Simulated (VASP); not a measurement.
InAs: elastic constants with LDA

Crystal: InAs.

```xyz
4
Lattice="4.3114 0.0000 0.0000 -2.1557 3.7338 0.0000 0.0000 0.0000 7.0888" Properties=species:S:1:pos:R:3 pbc="T T T"
In    0.0000    2.4892    0.0042
In    2.1557    1.2446    3.5486
As    0.0000    2.4892    2.6577
As    2.1557    1.2446    6.2021
```

Measurements of this composition are mostly on another form, of space group No. 216.

```
Program                   : VASP 6.6.1
Task                      : elastic constants
Functional                : LDA
Potentials or basis       : VASP PAW LDA potentials, release 64 (In_d, As)
Cutoff                    : 600 eV
k mesh                    : 5 × 5 × 3
Occupations               : gaussian, width 0.02 eV
Spin                      : no spin polarisation
Ions in elastic constants : relaxed
Further INCAR settings    : ALGO = Normal; EDIFF = 1e-08; IBRION = 6; POTIM = 0.015; NSW = 1; ISIF = 3
```

- Relaxed volume: 27.49 Å³/atom
- Relaxed cell: a = 4.259 Å, b = 4.259 Å, c = 7.000 Å, α = 90.00°, β = 90.00°, γ = 120.00°
- Space group after relaxing (to 0.05 Å): P6_3mc (No. 186)
- Voigt bulk modulus: 60 GPa
- Highest phonon frequency at Γ, LO-TO splitting left out: 216 cm⁻¹

Step by step:
```tsv
step	energy change (eV)	largest force (eV/Å)	pressure (GPa)	volume (Å³)
1	0.0000	0.0182	-2.02	114.11
2	-0.0220	0.0019	0.97	108.27
3	-0.0271	0.0079	0.00	109.98
4	-0.0271	0.0076	0.04	109.90
5	-0.0271	0.0036	-0.01	110.01
6	-0.0271	0.0039	-0.01	110.00
7	-0.0272	0.0020	-0.01	109.99
8	-0.0272	0.0006	0.00	109.98
```

Final structure:
```
In As
1.0
     4.25942    0.00000    0.00000
    -2.12971    3.68876    0.00000
     0.00000    0.00000    6.99962
In As
2 2
Direct
  0.33333 0.66667 0.00081
  0.66667 0.33333 0.50081
  0.33333 0.66667 0.37469
  0.66667 0.33333 0.87469
```

Phonon frequencies in cm⁻¹ (negative: imaginary):
```tsv
q point	frequencies
(0.000, 0.000, 0.000)	0 0 0 36 36 148 196 196 206 214 214 216
```

Elastic tensor in Voigt notation (GPa, in the Cartesian axes of the cell as first typed):
```
 84  60  34   0   0   0
 60  84  34   0   0   0
 34  34 118   0   0   0
  0   0   0  20   0   0
  0   0   0   0  20   0
  0   0   0   0   0  12
```

Clamped-ion elastic tensor (GPa):
```
125  37  18   0   0   0
 37 125  18   0   0   0
 18  18 148   0   0   0
  0   0   0  30   0   0
  0   0   0   0  30   0
  0   0   0   0   0  44
```

Run time: 7 min on 1 thread of Intel(R) Xeon(R) 6975P-C (Granite Rapids), with other jobs on the host, peak memory 0.35 GiB.
